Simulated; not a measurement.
## Local coordination and C_Q of ³³S

Level of theory: DFT, r2SCAN, plane waves and PAW, scalar-relativistic, 500 eV cutoff. Q = -69.40 mb (Pyykkö 2018), I = 3/2. The cells come from the COD and the Materials Project (computed, not necessarily observed phases), with the atoms as given or relaxed (PBE, cell held). Forces reach 0.5 eV/Å in them. Spin–orbit coupling is left out, which moves gradients at and beside heavy atoms (Bi, Cs, Pb) by some per cent and at some sites by far more. At most two sites a crystal are listed; metals, magnetic cells and gradients under 0.03 × 10²¹ V/m² (0.12 where the gap is under 1 eV) that symmetry doesn't force to zero are left out, and those under about 0.1 are uncertain even in sign.

```
     crystal  space group                                                               first shell of S  C_Q (MHz)     η
       Bi2S3         Pnma                                                            3 Bi at 2.74–2.75 Å       4.50  0.20
Cs3Ag9Sb4S12          I-4                                            1 Sb at 2.47 Å, 2 Ag at 2.52–2.57 Å      -20.2  0.52
Cs3Ag9Sb4S12          I-4                       1 Sb at 2.50 Å, 3 Ag at 2.56–2.82 Å; also 1 Ag at 3.35 Å      -15.1  0.27
   ZnCu2SnS4          I-4                                 2 Cu at 2.30 Å, 1 Zn at 2.35 Å, 1 Sn at 2.46 Å      -18.2  0.31
    SrLiSbS3       P2_1/c  1 Sb at 2.46 Å, 2 Li at 2.59–2.64 Å, 1 Sr at 3.01 Å; also 2 Sb at 3.46–3.51 Å      -23.9  0.08
       Bi2S3         Pnma                                                            5 Bi at 2.63–3.04 Å      -7.37  0.93
    SrLiSbS3       P2_1/c       1 Sb at 2.53 Å, 1 Li at 2.56 Å, 3 Sr at 2.95–3.00 Å; also 1 Li at 3.45 Å      -20.6  0.05
 Bi2Te2Pb6S7         R-3m                                                                 6 Pb at 2.99 Å      0.277  0.00
 Bi2Te2Pb6S7         R-3m                                                 3 Pb at 2.98 Å, 3 Bi at 3.02 Å     -0.409  0.00
```

By the number of first neighbours, |C_Q| spans 4.5 to 20 MHz with 3, 15 to 24 MHz with 4, 7.4 to 21 MHz with 5, 0.28 to 0.41 MHz with 6.

Where η is near 1 the sign of C_Q means little.

In Bi2Te2Pb6S7, ZnCu2SnS4 small gradients can still move by 0.1 × 10²¹ V/m² or more with the k-mesh.

Cost: 5 timed runs behind this (inputs of 8 to 28 atoms) needed 2.6 to 11 min of wall time each (median 3.4 min), on 1 to 2 threads of various Arm Neoverse processors. Launch command of the longest: `dft run input.yaml --threads 2 --pin off --max-ram 5120MiB --backend cpu --events-out ev --progress --plain --runs-dir out`. The hosts were shared with other jobs. The program was a development build.
